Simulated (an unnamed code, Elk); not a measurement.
Files that Elk wrote for Au, in atomic units. The calculation used DFT, PBE, all-electron APW+lo, Dirac cores, scalar-relativistic bands (Elk 11.2.3 with local patches).

```
CELL_PARAMETERS angstrom
2.90000 0.00000 0.00000
-1.45000 2.51147 0.00000
0.00000 0.00000 4.88000
ATOMIC_POSITIONS crystal
Au 0.33333 0.66667 0.75000
Au 0.66667 0.33333 0.25000
```

The cell is COD entry 1545302, as deposited and not checked against the literature; nothing was relaxed.

Sampling and basis: a Γ-centred 11×11×6 k mesh, Fermi–Dirac smearing of 0.0816 eV, R·Kmax = 8 on the mean sphere radius, lmax = 10, no spin polarisation; the unnamed code's LAPW agrees with Elk's plain run of this crystal in finding no gap (where the two part, Elk's levels and gaps are left out).

EVALCORE.OUT

```
Species :    1 (Au), atom :    1
 n =  1, l =  0, k =  1 :   -2963.699254    
 n =  2, l =  0, k =  1 :   -522.1517992    
 n =  2, l =  1, k =  1 :   -500.6148329    
 n =  2, l =  1, k =  2 :   -433.1441185    
 n =  3, l =  0, k =  1 :   -122.9109869    
 n =  3, l =  1, k =  1 :   -113.2465164    
 n =  3, l =  1, k =  2 :   -98.35606438    
 n =  3, l =  2, k =  2 :   -82.34783821    
 n =  3, l =  2, k =  3 :   -79.14809613    
 n =  4, l =  0, k =  1 :   -26.34492456    
 n =  4, l =  1, k =  1 :   -22.22512467    
 n =  4, l =  1, k =  2 :   -18.65408873    
 n =  4, l =  2, k =  2 :   -11.92348621    
 n =  4, l =  2, k =  3 :   -11.25846999    
 n =  5, l =  0, k =  1 :   -3.539334795    
Species :    1 (Au), atom :    2
 n =  1, l =  0, k =  1 :   -2963.699254    
 n =  2, l =  0, k =  1 :   -522.1517992    
 n =  2, l =  1, k =  1 :   -500.6148329    
 n =  2, l =  1, k =  2 :   -433.1441185    
 n =  3, l =  0, k =  1 :   -122.9109869    
 n =  3, l =  1, k =  1 :   -113.2465164    
 n =  3, l =  1, k =  2 :   -98.35606438    
 n =  3, l =  2, k =  2 :   -82.34783821    
 n =  3, l =  2, k =  3 :   -79.14809613    
 n =  4, l =  0, k =  1 :   -26.34492456    
 n =  4, l =  1, k =  1 :   -22.22512467    
 n =  4, l =  1, k =  2 :   -18.65408873    
 n =  4, l =  2, k =  2 :   -11.92348621    
 n =  4, l =  2, k =  3 :   -11.25846999    
 n =  5, l =  0, k =  1 :   -3.539334795
```

LINENGY.OUT

```
Species : 1 (Au), atom : 1
 APW functions :
  l = 0, energy derivative = 0 :   0.1500000000    
  l = 1, energy derivative = 0 :   0.1500000000    
  l = 2, energy derivative = 0 :   0.1500000000    
  l = 3, energy derivative = 0 :   0.1500000000    
  l = 4, energy derivative = 0 :   0.1500000000    
  l = 5, energy derivative = 0 :   0.1500000000    
  l = 6, energy derivative = 0 :   0.1500000000    
  l = 7, energy derivative = 0 :   0.1500000000    
  l = 8, energy derivative = 0 :   0.1500000000    
  l = 9, energy derivative = 0 :   0.1500000000    
  l = 10, energy derivative = 0 :   0.1500000000    
 local-orbital functions :
  l.o. = 1, l = 0, energy derivative = 0 :   0.1500000000    
  l.o. = 1, l = 0, energy derivative = 1 :   0.1500000000    
  l.o. = 2, l = 1, energy derivative = 0 :   0.1500000000    
  l.o. = 2, l = 1, energy derivative = 1 :   0.1500000000    
  l.o. = 3, l = 2, energy derivative = 0 :   0.1500000000    
  l.o. = 3, l = 2, energy derivative = 1 :   0.1500000000    
  l.o. = 4, l = 3, energy derivative = 0 :   0.1500000000    
  l.o. = 4, l = 3, energy derivative = 1 :   0.1500000000    
  l.o. = 5, l = 3, energy derivative = 0 :   0.1500000000    
  l.o. = 5, l = 3, energy derivative = 0 :   -2.546840268    
  l.o. = 6, l = 1, energy derivative = 0 :   0.1500000000    
  l.o. = 6, l = 1, energy derivative = 0 :   -1.751910267    
  l.o. = 7, l = 2, energy derivative = 0 :   0.1500000000    
  l.o. = 7, l = 2, energy derivative = 0 :   0.2420569339    
  l.o. = 8, l = 3, energy derivative = 0 :   0.1500000000    
  l.o. = 8, l = 3, energy derivative = 1 :   0.1500000000    
  l.o. = 8, l = 3, energy derivative = 2 :   0.1500000000    
Species : 1 (Au), atom : 2
 APW functions :
  l = 0, energy derivative = 0 :   0.1500000000    
  l = 1, energy derivative = 0 :   0.1500000000    
  l = 2, energy derivative = 0 :   0.1500000000    
  l = 3, energy derivative = 0 :   0.1500000000    
  l = 4, energy derivative = 0 :   0.1500000000    
  l = 5, energy derivative = 0 :   0.1500000000    
  l = 6, energy derivative = 0 :   0.1500000000    
  l = 7, energy derivative = 0 :   0.1500000000    
  l = 8, energy derivative = 0 :   0.1500000000    
  l = 9, energy derivative = 0 :   0.1500000000    
  l = 10, energy derivative = 0 :   0.1500000000    
 local-orbital functions :
  l.o. = 1, l = 0, energy derivative = 0 :   0.1500000000    
  l.o. = 1, l = 0, energy derivative = 1 :   0.1500000000    
  l.o. = 2, l = 1, energy derivative = 0 :   0.1500000000    
  l.o. = 2, l = 1, energy derivative = 1 :   0.1500000000    
  l.o. = 3, l = 2, energy derivative = 0 :   0.1500000000    
  l.o. = 3, l = 2, energy derivative = 1 :   0.1500000000    
  l.o. = 4, l = 3, energy derivative = 0 :   0.1500000000    
  l.o. = 4, l = 3, energy derivative = 1 :   0.1500000000    
  l.o. = 5, l = 3, energy derivative = 0 :   0.1500000000    
  l.o. = 5, l = 3, energy derivative = 0 :   -2.546840268    
  l.o. = 6, l = 1, energy derivative = 0 :   0.1500000000    
  l.o. = 6, l = 1, energy derivative = 0 :   -1.751910267    
  l.o. = 7, l = 2, energy derivative = 0 :   0.1500000000    
  l.o. = 7, l = 2, energy derivative = 0 :   0.2420569339    
  l.o. = 8, l = 3, energy derivative = 0 :   0.1500000000    
  l.o. = 8, l = 3, energy derivative = 1 :   0.1500000000    
  l.o. = 8, l = 3, energy derivative = 2 :   0.1500000000
```

Task: The reference level, the Fermi level, lies at 0.33085 Ha. How far below it, in eV, is the 1s level of the first atom?

Result: 80655.4 eV.

Wall times with 2 atoms in the input: unnamed code, 69 s, on one thread (processor not recorded). The unnamed code was a development build.
